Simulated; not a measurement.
**Si: S on a Si site**

The calculation used DFT LDA, scalar-relativistic, plane waves, PAW. Run with 420 eV cutoff, 3×3×3 k-mesh, Gaussian smearing of 0.02 eV, collinear spin in charge +1 alone.

Host crystal, relaxed:

```cif
data_structure
_symmetry_space_group_name_H-M 'P 1'
_symmetry_Int_Tables_number 1
_cell_length_a 3.8198
_cell_length_b 3.8198
_cell_length_c 3.8198
_cell_angle_alpha 60.000
_cell_angle_beta 60.000
_cell_angle_gamma 60.000
_cell_volume 39.41
loop_
_atom_site_label
_atom_site_type_symbol
_atom_site_fract_x
_atom_site_fract_y
_atom_site_fract_z
_atom_site_occupancy
Si1 Si 0.75000 0.75000 0.75000 1
Si2 Si 0.50000 0.50000 0.50000 1
```

Supercell of 32 atoms, rows in host cell vectors: -1 3 -1; -1 -1 3; 3 -1 -1. Atoms relax at the host's cell from a start displaced at random by 0.06 Å near the defect, so other minima may exist. The cell is small, so energies carry finite-size errors of tenths of an eV. The host's Kohn–Sham gap is 0.44 eV. Charged cells are corrected for image charges with the computed static dielectric tensor (mean 13.3) and aligned with the host's potential at far atoms (alignment terms reach 0.08 eV; the program doubts the alignment in some charges, where it is up to 0.08 eV). No band-filling term is added, and the Fermi level counts from the host's valence band top.

Starting moments were lost in some runs.

Defect: S on a Si site at (0.750, 0.750, 0.750) of the host cell.

Q: Does the neutral defect carry a moment, and how do its surroundings relax?

A: The neutral run had no spin polarisation, so a moment wasn't tested. The nearest neighbours before are 4 Si at 2.34 Å; after relaxation the atoms near the site are 4 Si at 2.42 Å; the largest move is 0.08 Å.

Q: Charges +2, +1, 0 were computed. Which is stable where in the gap?

A: Among the charges computed the stable one is +1 at the valence band top, changing to 0 at 0.32 eV. In charge +1, 0 the cell has partly filled bands: a level of the defect may be part filled, the carrier may sit in the host's bands, or levels may cross between the k points, so transitions that involve it are doubtful. Levels between neighbouring charges: (+2/+1) -0.01 eV, (+1/0) 0.32 eV.

Cost: 4 runs of about 45 core-minutes in all, on Arm Neoverse V1 (shared hosts).